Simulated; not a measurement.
**Be on a Cd site in CdTe, calculated**

All numbers are calculated (PBE, no spin polarisation, no spin-orbit coupling; PAW set soft_2, 420 eV, k-mesh 2×2×2), not measured.

The relaxed host crystal (Kohn–Sham gap 0.58 eV):

```yaml
crystal:
  lattice:
    - [0.00000, 3.31002, 3.31002]
    - [3.31002, 0.00000, 3.31002]
    - [3.31002, 3.31002, 0.00000]
  atoms:
    - { symbol: Cd, position: [0.00000, 0.00000, 0.00000] }
    - { symbol: Te, position: [0.25000, 0.25000, 0.25000] }
```

Supercell of 54 atoms, rows of the matrix [[-3,0,0],[0,0,-3],[0,-3,0]] times the cell vectors; Be on a Cd site at (0.000, 0.000, 0.000) in fractions of the cell above. Atoms are relaxed at the host's cell.

Distances from the Be atom (Å), by shell of the perfect crystal:

| shell | perfect crystal | relaxed, charge 0 |
| --- | --- | --- |
| 4 Te | 2.87 | 2.55 |
| 12 Cd | 4.68 | 4.61 |
| 12 Te | 5.49 | 5.49 |

| charge | gap of the cell on the mesh (eV) | carriers |
| --- | --- | --- |
| 0 | 0.59 | none in the bands |

On this mesh the host's own supercell has a gap of 0.58 eV.

Formation energy of the neutral defect: 0.66 eV, taking atoms from and to the elements' standard states (no corrections for gases), so it belongs to those chemical potentials alone.

Relaxed cell at charge 0:

```
CdTe Be_Cd charge 0
1.0
     0.0000   -9.9301   -9.9301
    -9.9301   -9.9301    0.0000
    -9.9301    0.0000   -9.9301
Be Cd Te
1 26 27
Direct
  0.6667 0.6667 0.6667
  0.6661 0.3392 0.6661
  0.6661 0.9953 0.6661
  0.6661 0.6661 0.3392
  0.6655 0.3337 0.3337
  0.6661 0.9953 0.3392
  0.6661 0.6661 0.9953
  0.6661 0.3392 0.9953
  0.6666 0.0000 0.0000
  0.3392 0.6661 0.6661
  0.3337 0.3337 0.6655
  0.3392 0.9953 0.6661
  0.3337 0.6655 0.3337
  0.3337 0.3337 0.3337
  0.3332 0.0002 0.3332
  0.3392 0.6661 0.9953
  0.3332 0.3332 0.0002
  0.3332 0.0002 0.0002
  0.9953 0.6661 0.6661
  0.9953 0.3392 0.6661
  0.0000 0.0000 0.6666
  0.9953 0.6661 0.3392
  0.0002 0.3332 0.3332
  0.0002 0.0002 0.3332
  0.0000 0.6666 0.0000
  0.0002 0.3332 0.0002
  0.0000 0.0000 0.0000
  0.5924 0.5924 0.5924
  0.5844 0.2489 0.5844
  0.5924 0.8893 0.5924
  0.5844 0.5844 0.2489
  0.5844 0.2489 0.2489
  0.5831 0.9166 0.2504
  0.5924 0.5924 0.8893
  0.5831 0.2504 0.9166
  0.5831 0.9166 0.9166
  0.2489 0.5844 0.5844
  0.2489 0.2489 0.5844
  0.2504 0.9166 0.5831
  0.2489 0.5844 0.2489
  0.2502 0.2502 0.2502
  0.2502 0.9161 0.2502
  0.2504 0.5831 0.9166
  0.2502 0.2502 0.9161
  0.2504 0.9166 0.9166
  0.8893 0.5924 0.5924
  0.9166 0.2504 0.5831
  0.9166 0.9166 0.5831
  0.9166 0.5831 0.2504
  0.9161 0.2502 0.2502
  0.9166 0.9166 0.2504
  0.9166 0.5831 0.9166
  0.9166 0.2504 0.9166
  0.9167 0.9167 0.9167
```

Caveats: semilocal functionals make gaps too small, which shifts levels too; small supercell, so energies and levels can be off by tenths of an eV; the atoms kept the symmetry of the start, so a distorted state could lie lower.

Timing: 4 of the runs behind this (inputs of 2 to 54 atoms) needed 1.4 s to 4.3 min of wall time each, on 8 threads of Arm Neoverse V2. Of these: PBE cell relaxation (2 atoms), 1.7 s; PBE single point (54 atoms), 37 s; PBE relaxation (54 atoms), 4.3 min. Launch command: `dft run input.yaml --threads 8 --pin off --max-ram 16384MiB --backend cpu --events-out ev --progress --plain --runs-dir out`. The times give a sense of scale, and aren't a controlled comparison. The machines were shared with other jobs. The program was a development build.
